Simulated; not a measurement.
## A series in volume scale on BaTe

Free energy against uniform scaling of the volume at fixed shape and fractions; periodic cell, basis, potentials, k mesh and filling as listed. The results are calculated, by an electronic-structure code.

The cell before it is scaled or strained (space group Pm-3m, No. 221):
```
cell vectors (Å)
   4.2625     0.0000     0.0000
   0.0000     4.2625     0.0000
   0.0000     0.0000     4.2625
atoms (fractions of the cell vectors)
Ba  0.00000  0.00000  0.00000
Te  0.50000  0.50000  0.50000
```

Settings of every row: functional LDA; dispersion none; potentials all-electron LAPW; k mesh 4x4x4; k shift 0x0x0; occupations fixed; smearing width 0 eV; spin none; SCF threshold exponent -8.

Limits: minimum outside the range; no spin-orbit coupling, which can matter with elements this heavy; the cell comes from a prototype or a list of computed structures and needn't be the stable phase.

| row | volume scale | V (Å³/atom) | energy above lowest point (meV/atom) |
| --- | --- | --- | --- |
| 1 | 0.94 | 36.399 | 0 |
| 2 | 0.96 | 37.174 | ? |
| 3 | 0.98 | 37.948 | 19.9 |
| 4 | 1 | 38.722 | 34.1 |
| 5 | 1.02 | 39.497 | 50.7 |
| 6 | 1.04 | 40.271 | 69.4 |
| 7 | 1.06 | 41.046 | 90 |

Question: what energy above lowest point should row 2 give?

Worked fit of energy above lowest point. Take u = (V_r/V)^(2/3) − 1 with V_r = 39.109 Å³ an atom, which is twice the finite (Eulerian) strain; such expansions in the strain, on which the Birch-Murnaghan equation of state is built, carry the rest volume and the bulk modulus. The shown rows have u = 0.04904, 0.02029, 0.00665, -0.00656, -0.01933, -0.03171. Least squares give energy above lowest point = 42.1 − 1258 × u + 8033 × u² + 2270 × u³ meV/atom; a parabola predicts inner rows, each left out in turn, worse (root mean square 0.047 against 0.012 meV/atom). All shown rows lie on it to the printed digit. The withheld row has u = 0.03441, so the fit gives 42.1 − 1258 × (0.03441) + 8033 × (0.03441)² + 2270 × (0.03441)³ = 8.4 meV/atom.

The calculation gave 8.4 meV/atom. The fit meets it to the printed digit.

Timing: 7 timed runs behind this (inputs of 2 atoms) needed 3.5 to 3.7 s of wall time each (median 3.5 s), on one thread of Arm Neoverse V1. The hosts were shared, and the program was a development build.
